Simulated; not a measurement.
Level of theory: DFT, r²SCAN, scalar-relativistic, no spin polarisation; plane waves to 500 eV with PAW datasets, 10×10×4 k-mesh, Gaussian smearing of 0.05 eV; PAW files: the program's generated set soft_2.

A compound XAs2 has these computed properties.

```json
{"Space group": "C2/m (No. 12)", "Conventional cell": "a = 9.372 Å, b = 3.417 Å, c = 7.841 Å, α = 90.00°, β = 119.47°, γ = 90.00°", "Volume": "18.22 Å³/atom", "Band gap": "zero (semimetal)", "Density of states at the Fermi level": "about 0.01 states/(eV·atom) (so small a value isn't resolved on this mesh)", "Bader charges": "X 1.30; As -0.81, -0.48 e", "Bulk modulus (Birch–Murnaghan)": "133 GPa", "Pressure derivative B0′": "4.4"}
```

Sites: X on 4i, As on 4i, As on 4i.

Question: Which element is X?
A. Nb
B. Y
C. Zr
D. Tc

Answer: A. X is Nb, so the compound is NbAs2.

The chain of runs began from a measured cell (COD), expanded in volume.

Timing: 6 of the runs behind this (inputs of 6 atoms) took 79 s to 2 min of wall time each (median 92 s), on 4 threads of Arm Neoverse V1. The hosts were shared with other jobs. The program was a development build.
